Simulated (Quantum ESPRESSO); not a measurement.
Input of a Quantum ESPRESSO 7.5 run:

pw.in

```
&CONTROL
  calculation = 'scf'
  prefix = 'pwscf'
  outdir = './tmp'
  pseudo_dir = './pseudo'
  tprnfor = .true.
  disk_io = 'nowf'
/
&SYSTEM
  ibrav = 0
  nat = 2
  ntyp = 2
  ecutwfc = 70
  nbnd = 14
  input_dft = 'pbe0'
  occupations = 'smearing'
  smearing = 'fd'
  degauss = 0.00367493
  nqx1 = 4
  nqx2 = 4
  nqx3 = 4
  ecutfock = 140
  exx_fraction = 0.1
/
&ELECTRONS
  conv_thr = 1d-07
  electron_maxstep = 120
  mixing_beta = 0.5
  adaptive_thr = .true.
/
ATOMIC_SPECIES
Sc    44.9559 Sc_ONCV_PBE-1.2.upf
S     32.0600 S_ONCV_PBE-1.2.upf
CELL_PARAMETERS angstrom
   0.0000000000    2.5830000000    2.5830000000
   2.5830000000    0.0000000000    2.5830000000
   2.5830000000    2.5830000000    0.0000000000
ATOMIC_POSITIONS crystal
Sc     0.5000000000    0.5000000000    0.5000000000
S      0.0000000000    0.0000000000    0.0000000000
K_POINTS automatic
4 4 4 0 0 0
```

Potentials or basis: SG15 PBE 1.2.

Run with:

```console
$ OMP_NUM_THREADS=1 mpirun -n 2 pw.x -nk 2 -in pw.in > pw.out
```

Question: Estimate the band gap on the k mesh.

Answer: None (metal or under the smearing width).

Caveat: the k mesh is coarse (spacing up to 0.53 Å⁻¹), so the values aren't converged, least of all with exact exchange.

Cost: the PBE0 single point behind this (2 atoms in its input) took 3.3 min of wall time on 2 MPI ranks of Arm Neoverse N1. The host was shared, so the time is rough.
